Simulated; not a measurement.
LiIn, DFT, PBEsol, all-electron PAW with datasets made for the crystal, scalar-relativistic, run on 1 thread of Arm Neoverse V2 on a shared host.

The cell is COD entry 1539527, as deposited and not checked against the literature; nothing was relaxed. It is an old determination, and later ones may differ. The listed cell was then made from it by scaling, straining or moving an atom.

Command: `dft run input.yaml --threads 1 --pin off --max-ram 4096MiB --backend cpu --events-out ev --progress --plain --runs-dir out`

```yaml
crystal:
  lattice:
    - [0.0, 3.32514, 3.393]
    - [3.32514, 0.0, 3.393]
    - [3.32514, 3.32514, 0.0]
  atoms:
    - { symbol: Li, position: [0.0, 0.0, 0.0] }
    - { symbol: Li, position: [0.25, 0.25, 0.25] }
    - { symbol: In, position: [0.5, 0.5, 0.5] }
    - { symbol: In, position: [0.75, 0.75, 0.75] }
kpoints:
  mp_grid: { grid: [9, 9, 9] }
scf:
  occupations: { method: fermi_dirac, width: 0.03 }
hamiltonian:
  xc: pbesol
  pseudopotentials: { kind: all_electron, datasets: crystal }
output:
  forces: true
  stress: true
  eigenvalues: true
  efg: { contact_densities: true }
```

Task: How large is the problem that the program sets up?

Result: 75 irreducible k-points, 617 plane waves at Γ, 19 bands.

Task: About how long does it take, and how much memory does it use?

Result: 11 s of wall time for 9 SCF iterations, with a peak of 0.49 GiB. Times on shared machines scatter by tens of per cent.

Task: And the same cell and mesh by PAW (frozen-core files), asked for forces, stress, eigenvalues, efg, on the same hardware?

Result: 7.5 s, peak memory 0.42 GiB.
